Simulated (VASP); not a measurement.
# AgBr (Fm-3m) in VASP: further runs, part 3 of 3

VASP 6.6.1. Earlier steps stand in the parts before.

### 5 Relaxation of cell and atoms, PBE

INCAR reads:

```
SYSTEM = AgBr
  PREC = Accurate
  ENCUT = 500
  EDIFF = 1E-7
  ISMEAR = 0
  SIGMA = 0.01
  LREAL = .FALSE.
  LASPH = .TRUE.
  NELM = 120
  ALGO = Normal
  ISIF = 3
  LWAVE = .FALSE.
  LCHARG = .FALSE.
  GGA = PE
  IBRION = 2
  NSW = 80
  EDIFFG = -0.001
  GGA_COMPAT = .FALSE.
  NELMIN = 4
```

KPOINTS reads:

```
Automatic mesh
0
G
  12 12 12
  0 0 0
```

POSCAR reads:

```
AgBr
1.0
    0.0000000000      2.7918931813      2.7918931813
    2.7918931813      0.0000000000      2.7918931813
    2.7918931813      2.7918931813      0.0000000000
Ag Br
1 1
Direct
    0.0000000000      0.0000000000      0.0000000000
    0.5000000000      0.5000000000      0.5000000000
```

Potentials or basis: VASP PAW PBE potentials, release 64 (Ag, Br).

Started as:

```sh
$ cat potpaw_PBE.64/Ag/POTCAR potpaw_PBE.64/Br/POTCAR > POTCAR
$ mpirun -np 1 vasp_std > vasp.out
```

OUTCAR:

```text
SYSTEM = AgBr
   PREC = Accurate
   ENCUT = 500
   EDIFF = 1E-7
   ISMEAR = 0
   LREAL = .FALSE.
   LASPH = .TRUE.
   NELM = 120
   ISIF = 3
   GGA = PE
   IBRION = 2
   NSW = 80
   EDIFFG = -0.001
   NELMIN = 4

 ion  position               nearest neighbor table
   1  0.000  0.000  0.000-   2 2.79   2 2.79   2 2.79   2 2.79   2 2.79   2 2.79
   2  0.500  0.500  0.500-   1 2.79   1 2.79   1 2.79   1 2.79   1 2.79   1 2.79

  LATTYP: Found a face centered cubic cell.
 ALAT       =     5.5837863626

  Lattice vectors:

 A1 = (   0.0000000000,   2.7918931813,   2.7918931813)
 A2 = (   2.7918931813,   0.0000000000,   2.7918931813)
 A3 = (   2.7918931813,   2.7918931813,   0.0000000000)

Analysis of symmetry for initial positions (statically):
=====================================================================
 Subroutine PRICEL returns:
 Original cell was already a primitive cell.

 Routine SETGRP: Setting up the symmetry group for a
 face centered cubic supercell.

 Subroutine GETGRP returns: Found 48 space group operations
 (whereof 48 operations were pure point group operations)
 out of a pool of 48 trial point group operations.

The static configuration has the point symmetry O_h .

Analysis of symmetry for dynamics (positions and initial velocities):
=====================================================================
 Subroutine PRICEL returns:
 Original cell was already a primitive cell.

 Routine SETGRP: Setting up the symmetry group for a
 face centered cubic supercell.

 Subroutine GETGRP returns: Found 48 space group operations
 (whereof 48 operations were pure point group operations)
 out of a pool of 48 trial point group operations.

The dynamic configuration has the point symmetry O_h .

 Subroutine INISYM returns: Found 48 space group operations
 (whereof 48 operations are pure point group operations),
 and found     1 'primitive' translations

----------------------------------------------------------------------------------------

                                     Primitive cell

  volume of cell :      43.5238

  direct lattice vectors                    reciprocal lattice vectors
     0.000000000  2.791893181  2.791893181    -0.179089946  0.179089946  0.179089946
     2.791893181  0.000000000  2.791893181     0.179089946 -0.179089946  0.179089946
     2.791893181  2.791893181  0.000000000     0.179089946  0.179089946 -0.179089946

  length of vectors
     3.948333202  3.948333202  3.948333202     0.310192886  0.310192886  0.310192886

  position of ions in fractional coordinates (direct lattice)
     0.000000000  0.000000000  0.000000000
     0.500000000  0.500000000  0.500000000

  ion indices of the primitive-cell ions
   primitive index   ion index
                 1           1
                 2           2

----------------------------------------------------------------------------------------

 KPOINTS: Automatic mesh

Automatic generation of k-mesh.
 Grid dimensions read from file:
 generate k-points for:   12   12   12

 Generating k-lattice:

  Cartesian coordinates                     Fractional coordinates (reciprocal lattice)
    -0.014924162  0.014924162  0.014924162     0.083333333  0.000000000  0.000000000
     0.014924162 -0.014924162  0.014924162     0.000000000  0.083333333  0.000000000
     0.014924162  0.014924162 -0.014924162     0.000000000  0.000000000  0.083333333

  Length of vectors
     0.025849407  0.025849407  0.025849407

  Shift w.r.t. Gamma in fractional coordinates (k-lattice)
     0.000000000  0.000000000  0.000000000

 Subroutine IBZKPT returns following result:
 ===========================================

 Found     72 irreducible k-points:

 Following reciprocal coordinates:
            Coordinates               Weight
  0.000000  0.000000  0.000000      1.000000
  0.083333  0.000000  0.000000      8.000000
  0.166667  0.000000  0.000000      8.000000
  0.250000  0.000000  0.000000      8.000000
  0.333333  0.000000  0.000000      8.000000
  0.416667  0.000000  0.000000      8.000000
[... 16 lines left out ...]
  0.500000  0.166667  0.000000     24.000000
 -0.416667  0.166667  0.000000     24.000000
 [... further k-points ...]
   k-points           NKPTS =     72   k-points in BZ     NKDIM =     72   number of bands    NBANDS=     13
   number of dos      NEDOS =    301   number of ions     NIONS =      2
   total plane-waves  NPLWV =  27000
   dimension x,y,z NGX =    30 NGY =   30 NGZ =   30
   dimension x,y,z NGXF=    60 NGYF=   60 NGZF=   60
   ions per type =               1   1
   NGX,Y,Z   is equivalent  to a cutoff of  12.63, 12.63, 12.63 a.u.
   NGXF,Y,Z  is equivalent  to a cutoff of  25.26, 25.26, 25.26 a.u.
 SYSTEM =  AgBr
   PREC   = accura    normal or accurate (medium, high low for compatibility)
   ISTART =      0    job   : 0-new  1-cont  2-samecut
   ICHARG =      2    charge: 1-file 2-atom 10-const
   ISPIN  =      1    spin polarized calculation?
   LNONCOLLINEAR =      F non collinear calculations
   LSORBIT =      F    spin-orbit coupling
   LASPH  =      T    aspherical Exc in radial PAW
   ENCUT  =  500.0 eV  36.75 Ry    6.06 a.u.   7.20  7.20  7.20*2*pi/ulx,y,z
   NELM   =    120;   NELMIN=  4; NELMDL= -5     # of ELM steps
   EDIFF  = 0.1E-06   stopping-criterion for ELM
   LREAL  =      F    real-space projection
   EDIFFG = -.1E-02   stopping-criterion for IOM
   NSW    =     80    number of steps for IOM
   IBRION =      2    ionic relax: 0-MD 1-quasi-New 2-CG
   NFREE  =      1    steps in history (QN), initial steepest desc. (CG)
   ISIF   =      3    stress and relaxation
   ISYM   =      2    0-nonsym 1-usesym 2-fastsym
   POTIM  = 0.5000    time-step for ionic-motion
   TEBEG  =    0.0;   TEEND  =   0.0 temperature during run
   PSTRESS=    0.0 pullay stress
   NELECT =      18.0000    total number of electrons
   NUPDOWN=      -1.0000    fix difference up-down
   EMIN   =  10.00;   EMAX   =-10.00  energy-range for DOS
   EFERMI =   0.00;   METHOD = LEGACY
   ISMEAR =     0;   SIGMA  =   0.01  broadening in eV -4-tet -1-fermi 0-gaus
   EFERMI_NEDOS =   21; number of points for ismear=-14 and -15
   IALGO  =     38    algorithm
   IMIX   =      4    mixing-type and parameters
     AMIX     =   0.40;   BMIX     =  1.00
     AMIX_MAG =   1.60;   BMIX_MAG =  1.00
  volume/ion in A,a.u.               =      21.76       146.86
  Fermi-wavevector in a.u.,A,eV,Ry     =   1.219711  2.304919 20.241312  1.487694
  Thomas-Fermi vector in A             =   2.354953
   LORBIT       =      0    0 simple, 1 ext, 2 COOP (PROOUT), +10 PAW based schemes
   GGA     = PE    functional components
   LHFCALC =     F    Hartree Fock is set to
   AEXX    =    0.0000 exact exchange contribution
   IVDW    =     0    specifies the selected vdW correction
   LEPSILON=     F    determine dielectric tensor
   LRPA    =     F    only Hartree local field effects (RPA)
 conjugate gradient relaxation of ions
 non-spin polarized calculation
 Gauss-broadening in eV      SIGMA  =   0.01
  energy-cutoff  :      500.00
  volume of cell :       43.52
 maximum number of plane-waves:      1125
 NGX is ok and might be reduce to    30
   NGX = 15   NGY = 15   NGZ = 15

--------------------------------------- Ionic step        1  -------------------------------------------

 number of electron      18.0000002 magnetization

 Free energy of the ion-electron system (eV)
  ---------------------------------------------------
  ext. energy  EPLUGINS =         0.00000000
  ---------------------------------------------------
  free energy    TOTEN  =        -4.87332623 eV

  energy without entropy =       -4.87332623  energy(sigma->0) =       -4.87332623

 E-fermi :   4.7933     XC(G=0): -10.2896

 val. band max:        4.6924615064   @ k =   0.5000   0.0000   0.0000
 cond. band min:       5.3651042156   @ k =   0.0000   0.0000   0.0000
 fundamental gap:      0.6726427092
 Fermi energy:         4.7932572072

 k-point     1 :       0.0000    0.0000    0.0000
  band No.  band energies     occupation
      1     -10.9652      2.00000
      2       1.5031      2.00000
      3       1.5031      2.00000
      4       1.5031      2.00000
      5       1.5057      2.00000
      6       1.5057      2.00000
      7       2.4451      2.00000
      8       2.4452      2.00000
      9       2.4452      2.00000
     10       5.3651      0.00000
     11      14.5755      0.00000
     12      14.5755      0.00000
     13      14.5755      0.00000
[... 545 lines left out ...]
  energy  without entropy=       -4.9996795622  energy(sigma->0) =       -4.99967956

--------------------------------------- Ionic step        6  -------------------------------------------

 number of electron      18.0000002 magnetization

 Free energy of the ion-electron system (eV)
  ---------------------------------------------------
  ext. energy  EPLUGINS =         0.00000000
  ---------------------------------------------------
  free energy    TOTEN  =        -4.99967993 eV

  energy without entropy =       -4.99967993  energy(sigma->0) =       -4.99967993

 E-fermi :   3.1122     XC(G=0):  -9.6009

 val. band max:        3.0081627103   @ k =   0.5000   0.0000   0.0000
 cond. band min:       3.6952068239   @ k =   0.0000   0.0000   0.0000
 fundamental gap:      0.6870441136
 Fermi energy:         3.1122114820

 k-point     1 :       0.0000    0.0000    0.0000
  band No.  band energies     occupation
      1     -11.7523      2.00000
      2       0.4184      2.00000
      3       0.4184      2.00000
      4       0.4188      2.00000
      5       0.4188      2.00000
      6       0.4188      2.00000
      7       1.2553      2.00000
      8       1.2553      2.00000
      9       1.2553      2.00000
     10       3.6952      0.00000
     11      12.9353      0.00000
     12      12.9353      0.00000
     13      12.9353      0.00000
[... 397 lines left out ...]
  FREE ENERGIE OF THE ION-ELECTRON SYSTEM (eV)
  ---------------------------------------------------
  free  energy   TOTEN  =        -4.9996799314 eV

  energy  without entropy=       -4.9996799314  energy(sigma->0) =       -4.99967993

 reached required accuracy - stopping structural energy minimisation
```

CONTCAR:

```text
AgBr
   1.00000000000000
    -0.0000000000000000    2.9195890515440337    2.9195890515440337
     2.9195890515440337    0.0000000000000000    2.9195890515440337
     2.9195890515440337    2.9195890515440337   -0.0000000000000000
  Ag              Br
     1     1
Direct
     1.0000000000000000    0.0000000000000000    0.0000000000000000
     0.5000000000000000    0.5000000000000000    0.5000000000000000

  0.00000000E+00  0.00000000E+00  0.00000000E+00
  0.00000000E+00  0.00000000E+00  0.00000000E+00
```

Run time: 2.7 min. Hardware: 1 thread of Intel Xeon 6975P-C (Granite Rapids), shared host; peak memory 0.2 GiB.

Results:

- Free energy: -4.9997 eV
- Relaxed volume: 24.89 Å³/atom
- Relaxed cell: a = 4.129 Å, b = 4.129 Å, c = 4.129 Å, α = 60.00°, β = 60.00°, γ = 60.00°
- Space group after relaxing (to 0.1 Å): Fm-3m (No. 225)
- Energy gained by relaxing: 63.2 meV/atom
- Ionic steps: 6
- Pressure after relaxing: 0.0 GPa
- Band gap on the k mesh: 0.69 eV (least direct gap 2.44 eV)

The path:
| step | energy change (eV) | largest force (eV/Å) | pressure (GPa) | volume (Å³) |
| --- | --- | --- | --- | --- |
| 1 | 0.0000 | 0.0000 | 7.46 | 43.52 |
| 2 | -0.1258 | 0.0000 | -0.35 | 50.23 |
| 3 | -0.1264 | 0.0000 | 0.02 | 49.74 |
| 4 | -0.1263 | 0.0000 | -0.08 | 49.87 |
| 5 | -0.1264 | 0.0000 | -0.01 | 49.78 |
| 6 | -0.1264 | 0.0000 | 0.00 | 49.77 |

Final structure:
```yaml
crystal:
  lattice:
    - [0.00000, 2.91959, 2.91959]
    - [2.91959, 0.00000, 2.91959]
    - [2.91959, 2.91959, 0.00000]
  atoms:
    - { symbol: Ag, position: [0.00000, 0.00000, 0.00000] }
    - { symbol: Br, position: [0.50000, 0.50000, 0.50000] }
```

A k mesh can miss the band edges. Zero-point motion and thermal expansion aren't in these numbers.

### 6 Summary

| task | level | potentials or basis | cell | gap on the mesh (eV) | pressure (GPa) | relaxed volume (Å³/atom) |
| --- | --- | --- | --- | --- | --- | --- |
| single point | LDA | VASP PAW LDA potentials, release 64 (Ag, Br) | a = 3.948 Å, angles 60.0°, 2 atoms | 0.42 | 0.1 | - |
| single point | PBE | VASP PAW PBE potentials, release 64 (Ag, Br) | a = 4.130 Å, angles 60.0°, 2 atoms | 0.69 | 0.0 | - |
| relaxation of cell and atoms | LDA | VASP PAW LDA potentials, release 64 (Ag, Br) | relaxed from a = 3.949 Å, angles 60.0°, 2 atoms | 0.42 | 0.0 | 21.80 |
| relaxation of cell and atoms | PBE | VASP PAW PBE potentials, release 64 (Ag, Br) | relaxed from a = 3.948 Å, angles 60.0°, 2 atoms | 0.69 | 0.0 | 24.89 |

Alike in all rows: no spin polarisation; k mesh 12 × 12 × 12; cutoff (eV) 500; smearing gaussian 0.01 eV.

Absolute energies hang on the potentials; compare differences alone.
